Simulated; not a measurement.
LiIn (Fd-3m) under several functionals

Plane-wave DFT with scalar-relativistic PAW potentials. The same structure was relaxed (cell and atoms, symmetry kept) in separate runs at each level. No spin polarisation.

| level | cutoff (eV) | k mesh | V (Å³/atom) | a (Å) | B0 (GPa) |
| --- | --- | --- | --- | --- | --- |
| LDA | 420 | 12×12×12 | 18.552 | 6.671 | – |
| r2SCAN | 500 | 12×12×12 | 19.895 | 6.828 | 39 |
| PBE | 420 | 12×12×12 | 20.523 | 6.899 | – |

Question: Where does PBE+D3(BJ) (420 eV, k mesh 12×12×12) fall?

Answer: V (Å³/atom) 19.222, a (Å) 6.750. Its volume is between those of LDA and r2SCAN. The usual order of volumes, LDA < PBE, holds here (18.552, 20.523 Å³/atom). As a rule LDA overbinds; PBE's gradient term for exchange weakens bonds. Adding D3 to PBE changes the volume by -6.3 %; the term is attractive, so it pulls cells in. In metals the pairwise form ignores screening by the conduction electrons and often pulls in too far. r2SCAN lies 3.1 % under PBE in volume.

Run times: 11 of the runs behind this (inputs of 4 atoms) needed 15 to 63 s of wall time each (median 21 s), on one thread of Arm Neoverse V1 (where recorded). Some hosts were shared, and the program was a development build.
